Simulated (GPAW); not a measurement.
# HgS (F-43m) in GPAW: relaxation of cell and atoms with revPBE

Aim: the relaxation of cell and atoms of HgS with revPBE.

Everything below comes from runs of GPAW 26.7.0. Logs are shortened: lines on timing, memory, paths and dates and some standing lists are left out, and cuts for length are marked. The log counts tension as positive stress, the text compression.

### 1 The structure

The structure is cubic, space group F-43m (No. 216). Conventional cell: a = 5.852 Å, b = 5.852 Å, c = 5.852 Å, α = 90.00°, β = 90.00°, γ = 90.00°. Hg (site symmetry -43m) has 4 S at 2.53 Å as nearest neighbours. S (site symmetry -43m) has 4 Hg at 2.53 Å as nearest neighbours.

Measurements of this composition are mostly on another form, of space group No. 152.

### 2 Relaxation of cell and atoms, revPBE

Contents of run.py:

```python
from ase.filters import FrechetCellFilter
from ase.io import read, write
from ase.optimize import FIRE
from gpaw import GPAW, PW

atoms = read('HgS.xyz')

calc = GPAW(mode=PW(600),
            xc='revPBE',
            kpts={'size': (8, 8, 8), 'gamma': True},
            occupations={'name': 'fermi-dirac', 'width': 0.05},
            nbands=18,
            convergence={'density': 1e-05, 'forces': 0.0001},
            maxiter=150,
            txt='gpaw.txt')
atoms.calc = calc
opt = FIRE(FrechetCellFilter(atoms), trajectory='relax.traj', logfile='-')
done = opt.run(fmax=0.02, steps=40)
calc.write('gs.gpw')
write('result.traj', atoms)
print('Converged:', done)
print('Cell:', atoms.cell.cellpar().round(4))
print('Volume:', round(atoms.get_volume(), 4))
print(atoms.get_scaled_positions().round(5))
```

Contents of HgS.xyz:

```xyz
2
Lattice="0.0000000000 2.9258500000 2.9258500000 2.9258500000 0.0000000000 2.9258500000 2.9258500000 2.9258500000 0.0000000000" Properties=species:S:1:pos:R:3 pbc="T T T"
Hg     0.0000000000      0.0000000000      0.0000000000
S      4.3887750000      4.3887750000      4.3887750000
```

Potentials or basis: the program's PAW data sets (release 1.2.1) made for this functional, pw.

Started as:

```sh
> OMP_NUM_THREADS=1 python run.py
```

gpaw.txt:

```text
__  _  _
 | _ |_)|_||  |
 |__||  | ||/\| - 26.7.0

Input parameters:
  mode=PW(ecut=600.0),
  convergence={'density': 1e-05, 'forces': 0.0001},
  kpts=MonkhorstPack(size=(8, 8, 8), gamma=True),
  maxiter=150,
  nbands=18,
  occupations=Occupations(name='fermi-dirac', width=0.05),
  xc=XC(name='revPBE')

Diagonalizing LCAO Hamiltonian
Converting LCAO to pw mode

                     S

       Hg

Atoms  # Å, Bohr magnetons
|   | symbol |        x |        y |        z |    initial magnetic moments |
|---|--------|----------|----------|----------|-----------------------------|
| 0 |     Hg | 0.000000 | 0.000000 | 0.000000 | ( 0.0000,  0.0000,  0.0000) |
| 1 |      S | 4.388775 | 4.388775 | 4.388775 | ( 0.0000,  0.0000,  0.0000) |

Unit cell  # Å
| periodic |        x |        y |        z |  lengths |    angles |
|----------|----------|----------|----------|----------|-----------|
|      yes | 0.000000 | 2.925850 | 2.925850 | 4.137777 | 60.000000 |
|      yes | 2.925850 | 0.000000 | 2.925850 | 4.137777 | 60.000000 |
|      yes | 2.925850 | 2.925850 | 0.000000 | 4.137777 | 60.000000 |

Number of symmetries: 24
Symmetry operations  # r_c * U_cc + t_c -> r_c
|    | kind |            matrix            |
|----|------|------------------------------|
|  0 |  E   |  1, 0, 0,  0, 1, 0,  0, 0, 1 |
|  1 |  σ   |  1, 0, 0,  0, 0, 1,  0, 1, 0 |
|  2 |  σ   |  1, 0,-1,  0, 1,-1,  0, 0,-1 |
|  3 |  C3  |  1, 0,-1,  0, 0,-1,  0, 1,-1 |
|  4 |  C3  |  1,-1, 0,  0,-1, 1,  0,-1, 0 |
|  5 |  σ   |  1,-1, 0,  0,-1, 0,  0,-1, 1 |
|  6 |  σ   |  0, 1, 0,  1, 0, 0,  0, 0, 1 |
|  7 |  C3  |  0, 1, 0,  0, 0, 1,  1, 0, 0 |
[... 205 lines left out ...]
Stress tensor  # eV/Ang^3
|         x |         y |         z |
|-----------|-----------|-----------|
| -0.040482 |  0.000000 | -0.000000 |
|  0.000000 | -0.040482 |  0.000000 |
| -0.000000 |  0.000000 | -0.040482 |

Forces  # eV/Ang
|       x |        y |       z |
|---------|----------|---------|
| 0.00000 | -0.00000 | 0.00000 |  # Hg   0
| 0.00000 |  0.00000 | 0.00000 |  # S    1

Interpolating wave functions to new cell

                     S

       Hg

Atoms  # Å, Bohr magnetons
|   | symbol |        x |         y |        z |    initial magnetic moments |
|---|--------|----------|-----------|----------|-----------------------------|
| 0 |     Hg | 0.000000 | -0.000000 | 0.000000 | ( 0.0000,  0.0000,  0.0000) |
| 1 |      S | 4.411082 |  4.411082 | 4.411082 | ( 0.0000,  0.0000,  0.0000) |

Unit cell  # Å
| periodic |         x |         y |        z |  lengths |    angles |
|----------|-----------|-----------|----------|----------|-----------|
|      yes | -0.000000 |  2.940721 | 2.940721 | 4.158808 | 60.000000 |
|      yes |  2.940721 | -0.000000 | 2.940721 | 4.158808 | 60.000000 |
|      yes |  2.940721 |  2.940721 | 0.000000 | 4.158808 | 60.000000 |

Number of symmetries: 24
Symmetry operations  # r_c * U_cc + t_c -> r_c
|    | kind |            matrix            |
|----|------|------------------------------|
|  0 |  E   |  1, 0, 0,  0, 1, 0,  0, 0, 1 |
|  1 |  σ   |  1, 0, 0,  0, 0, 1,  0, 1, 0 |
|  2 |  σ   |  1, 0,-1,  0, 1,-1,  0, 0,-1 |
|  3 |  C3  |  1, 0,-1,  0, 0,-1,  0, 1,-1 |
|  4 |  C3  |  1,-1, 0,  0,-1, 1,  0,-1, 0 |
|  5 |  σ   |  1,-1, 0,  0,-1, 0,  0,-1, 1 |
|  6 |  σ   |  0, 1, 0,  1, 0, 0,  0, 0, 1 |
|  7 |  C3  |  0, 1, 0,  0, 0, 1,  1, 0, 0 |
|  8 |  C2  |  0, 1,-1,  1, 0,-1,  0, 0,-1 |
|  9 |  S4  |  0, 1,-1,  0, 0,-1,  1, 0,-1 |
| 10 |  C3  |  0, 0, 1,  1, 0, 0,  0, 1, 0 |
| 11 |  σ   |  0, 0, 1,  0, 1, 0,  1, 0, 0 |
| 12 |  S4  |  0, 0,-1,  1, 0,-1,  0, 1,-1 |
| 13 |  C3  |  0, 0,-1,  0, 1,-1,  1, 0,-1 |
[... 217 lines left out ...]
Atoms  # Å, Bohr magnetons
|   | symbol |        x |         y |         z |    initial magnetic moments |
|---|--------|----------|-----------|-----------|-----------------------------|
| 0 |     Hg | 0.000000 | -0.000000 | -0.000000 | ( 0.0000,  0.0000,  0.0000) |
| 1 |      S | 4.452468 |  4.452468 |  4.452468 | ( 0.0000,  0.0000,  0.0000) |

Unit cell  # Å
| periodic |        x |         y |         z |  lengths |    angles |
|----------|----------|-----------|-----------|----------|-----------|
|      yes | 0.000000 |  2.968312 |  2.968312 | 4.197827 | 60.000000 |
|      yes | 2.968312 | -0.000000 |  2.968312 | 4.197827 | 60.000000 |
|      yes | 2.968312 |  2.968312 | -0.000000 | 4.197827 | 60.000000 |

Number of symmetries: 24
Symmetry operations  # r_c * U_cc + t_c -> r_c
|    | kind |            matrix            |
|----|------|------------------------------|
|  0 |  E   |  1, 0, 0,  0, 1, 0,  0, 0, 1 |
|  1 |  σ   |  1, 0, 0,  0, 0, 1,  0, 1, 0 |
|  2 |  σ   |  1, 0,-1,  0, 1,-1,  0, 0,-1 |
|  3 |  C3  |  1, 0,-1,  0, 0,-1,  0, 1,-1 |
|  4 |  C3  |  1,-1, 0,  0,-1, 1,  0,-1, 0 |
|  5 |  σ   |  1,-1, 0,  0,-1, 0,  0,-1, 1 |
|  6 |  σ   |  0, 1, 0,  1, 0, 0,  0, 0, 1 |
|  7 |  C3  |  0, 1, 0,  0, 0, 1,  1, 0, 0 |
|  8 |  C2  |  0, 1,-1,  1, 0,-1,  0, 0,-1 |
|  9 |  S4  |  0, 1,-1,  0, 0,-1,  1, 0,-1 |
| 10 |  C3  |  0, 0, 1,  1, 0, 0,  0, 1, 0 |
| 11 |  σ   |  0, 0, 1,  0, 1, 0,  1, 0, 0 |
| 12 |  S4  |  0, 0,-1,  1, 0,-1,  0, 1,-1 |
| 13 |  C3  |  0, 0,-1,  0, 1,-1,  1, 0,-1 |
[... 213 lines left out ...]
                     S

       Hg

Atoms  # Å, Bohr magnetons
|   | symbol |         x |         y |         z |    initial magnetic moments |
|---|--------|-----------|-----------|-----------|-----------------------------|
| 0 |     Hg | -0.000000 | -0.000000 | -0.000000 | ( 0.0000,  0.0000,  0.0000) |
| 1 |      S |  4.507200 |  4.507200 |  4.507200 | ( 0.0000,  0.0000,  0.0000) |

Unit cell  # Å
| periodic |        x |        y |         z |  lengths |    angles |
|----------|----------|----------|-----------|----------|-----------|
|      yes | 0.000000 | 3.004800 |  3.004800 | 4.249429 | 60.000000 |
|      yes | 3.004800 | 0.000000 |  3.004800 | 4.249429 | 60.000000 |
|      yes | 3.004800 | 3.004800 | -0.000000 | 4.249429 | 60.000000 |

Number of symmetries: 24
Symmetry operations  # r_c * U_cc + t_c -> r_c
|    | kind |            matrix            |
|----|------|------------------------------|
|  0 |  E   |  1, 0, 0,  0, 1, 0,  0, 0, 1 |
|  1 |  σ   |  1, 0, 0,  0, 0, 1,  0, 1, 0 |
|  2 |  σ   |  1, 0,-1,  0, 1,-1,  0, 0,-1 |
|  3 |  C3  |  1, 0,-1,  0, 0,-1,  0, 1,-1 |
|  4 |  C3  |  1,-1, 0,  0,-1, 1,  0,-1, 0 |
|  5 |  σ   |  1,-1, 0,  0,-1, 0,  0,-1, 1 |
|  6 |  σ   |  0, 1, 0,  1, 0, 0,  0, 0, 1 |
|  7 |  C3  |  0, 1, 0,  0, 0, 1,  1, 0, 0 |
[... 1432 lines left out ...]
Stress tensor  # eV/Ang^3
|         x |         y |         z |
|-----------|-----------|-----------|
|  0.002138 | -0.000000 |  0.000000 |
| -0.000000 |  0.002138 | -0.000000 |
|  0.000000 | -0.000000 |  0.002138 |

Forces  # eV/Ang
|        x |       y |        z |
|----------|---------|----------|
|  0.00000 | 0.00000 |  0.00000 |  # Hg   0
| -0.00000 | 0.00000 | -0.00000 |  # S    1

Interpolating wave functions to new cell

                     S

       Hg

Atoms  # Å, Bohr magnetons
|   | symbol |        x |         y |         z |    initial magnetic moments |
|---|--------|----------|-----------|-----------|-----------------------------|
| 0 |     Hg | 0.000000 | -0.000000 | -0.000000 | ( 0.0000,  0.0000,  0.0000) |
| 1 |      S | 4.561522 |  4.561522 |  4.561522 | ( 0.0000,  0.0000,  0.0000) |
[... 450 lines left out ...]
|          6 |        -3.409 |     2.000 |
|          7 |        -2.746 |     2.000 |
|          8 |        -2.746 |     2.000 |
|          9 |         2.760 |     2.000 |
|         10 |         3.147 |     1.612 |
|         11 |         3.147 |     1.612 |
|         12 |         3.147 |     1.612 |
|         13 |         9.368 |     0.000 |
|         14 |         9.368 |     0.000 |
|         15 |         9.368 |     0.000 |
|         16 |        13.095 |     0.000 |
|         17 |        14.516 |     0.000 |

No gap
No difference between direct/indirect transitions

Stress tensor  # eV/Ang^3
|         x |        y |         z |
|-----------|----------|-----------|
|  0.001333 | 0.000000 | -0.000000 |
|  0.000000 | 0.001333 |  0.000000 |
| -0.000000 | 0.000000 |  0.001333 |

Forces  # eV/Ang
|        x |        y |        z |
|----------|----------|----------|
|  0.00000 | -0.00000 | -0.00000 |  # Hg   0
| -0.00000 | -0.00000 | -0.00000 |  # S    1

Interpolating wave functions to new cell

                     S

       Hg

Atoms  # Å, Bohr magnetons
|   | symbol |         x |         y |         z |    initial magnetic moments |
|---|--------|-----------|-----------|-----------|-----------------------------|
| 0 |     Hg | -0.000000 | -0.000000 | -0.000000 | ( 0.0000,  0.0000,  0.0000) |
| 1 |      S |  4.556539 |  4.556539 |  4.556539 | ( 0.0000,  0.0000,  0.0000) |

Unit cell  # Å
| periodic |        x |        y |        z |  lengths |    angles |
|----------|----------|----------|----------|----------|-----------|
|      yes | 0.000000 | 3.037692 | 3.037692 | 4.295946 | 60.000000 |
|      yes | 3.037692 | 0.000000 | 3.037692 | 4.295946 | 60.000000 |
|      yes | 3.037692 | 3.037692 | 0.000000 | 4.295946 | 60.000000 |

Number of symmetries: 24
Symmetry operations  # r_c * U_cc + t_c -> r_c
|    | kind |            matrix            |
|----|------|------------------------------|
|  0 |  E   |  1, 0, 0,  0, 1, 0,  0, 0, 1 |
|  1 |  σ   |  1, 0, 0,  0, 0, 1,  0, 1, 0 |
|  2 |  σ   |  1, 0,-1,  0, 1,-1,  0, 0,-1 |
|  3 |  C3  |  1, 0,-1,  0, 0,-1,  0, 1,-1 |
|  4 |  C3  |  1,-1, 0,  0,-1, 1,  0,-1, 0 |
|  5 |  σ   |  1,-1, 0,  0,-1, 0,  0,-1, 1 |
|  6 |  σ   |  0, 1, 0,  1, 0, 0,  0, 0, 1 |
|  7 |  C3  |  0, 1, 0,  0, 0, 1,  1, 0, 0 |
[... 185 lines left out ...]
|          6 |        -3.398 |     2.000 |
|          7 |        -2.732 |     2.000 |
|          8 |        -2.732 |     2.000 |
|          9 |         2.781 |     2.000 |
|         10 |         3.166 |     1.611 |
|         11 |         3.166 |     1.611 |
|         12 |         3.166 |     1.611 |
|         13 |         9.385 |     0.000 |
|         14 |         9.385 |     0.000 |
|         15 |         9.385 |     0.000 |
|         16 |        13.119 |     0.000 |
|         17 |        14.536 |     0.000 |

No gap
No difference between direct/indirect transitions

Stress tensor  # eV/Ang^3
|         x |        y |         z |
|-----------|----------|-----------|
|  0.000861 | 0.000000 | -0.000000 |
|  0.000000 | 0.000861 |  0.000000 |
| -0.000000 | 0.000000 |  0.000861 |

Forces  # eV/Ang
|       x |        y |        z |
|---------|----------|----------|
| 0.00000 | -0.00000 | -0.00000 |  # Hg   0
| 0.00000 |  0.00000 | -0.00000 |  # S    1

Interpolating wave functions to new cell
[... 231 lines left out ...]
Stress tensor  # eV/Ang^3
|        x |        y |        z |
|----------|----------|----------|
| 0.000306 | 0.000000 | 0.000000 |
| 0.000000 | 0.000306 | 0.000000 |
| 0.000000 | 0.000000 | 0.000306 |

Forces  # eV/Ang
|       x |        y |       z |
|---------|----------|---------|
| 0.00000 |  0.00000 | 0.00000 |  # Hg   0
| 0.00000 | -0.00000 | 0.00000 |  # S    1

# Writing to gs.gpw (mode='')
```

Wall time 2.9 min (1 thread of Arm Neoverse V1, shared host); peak memory 0.29 GiB.

Results:

| Quantity | Value |
| --- | --- |
| Free energy | -4.7503 eV |
| Relaxed volume | 27.97 Å³/atom |
| Relaxed cell | a = 4.293 Å, b = 4.293 Å, c = 4.293 Å, α = 60.00°, β = 60.00°, γ = 60.00° |
| Space group after relaxing (to 0.05 Å) | F-43m (No. 216) |
| Energy gained by relaxing | 53.4 meV/atom |
| Ionic steps | 13 |
| Pressure after relaxing | 0.0 GPa |
| Band gap on the k mesh | none (metal or under the smearing width) |

The path:
| step | energy change (eV) | largest force (eV/Å) | pressure (GPa) | volume (Å³) |
| --- | --- | --- | --- | --- |
| 1 | 0.0000 | 0.0000 | 6.49 | 50.09 |
| 2 | -0.0286 | 0.0000 | 5.38 | 50.86 |
| 3 | -0.0690 | 0.0000 | 3.53 | 52.31 |
| 4 | -0.0993 | 0.0000 | 1.44 | 54.26 |
| 5 | -0.1061 | 0.0000 | -0.47 | 56.49 |
| 6 | -0.1062 | 0.0000 | -0.46 | 56.47 |
| 7 | -0.1063 | 0.0000 | -0.43 | 56.44 |
| 8 | -0.1064 | 0.0000 | -0.39 | 56.39 |
| 9 | -0.1065 | 0.0000 | -0.34 | 56.32 |
| 10 | -0.1066 | 0.0000 | -0.28 | 56.25 |
| 11 | -0.1067 | 0.0000 | -0.21 | 56.16 |
| 12 | -0.1068 | 0.0000 | -0.14 | 56.06 |
| 13 | -0.1068 | 0.0000 | -0.05 | 55.95 |

Final structure:
```
Hg S
1.0
     0.00000    3.03568    3.03568
     3.03568    0.00000    3.03568
     3.03568    3.03568    0.00000
Hg S
1 1
Direct
  0.00000 0.00000 0.00000
  0.75000 0.75000 0.75000
```

Caveat: the real-space grid changes only in steps as the cell moves; the volume moved by +12 % from the deposited cell, more than functionals usually miss. Zero-point motion and thermal expansion aren't in these numbers.
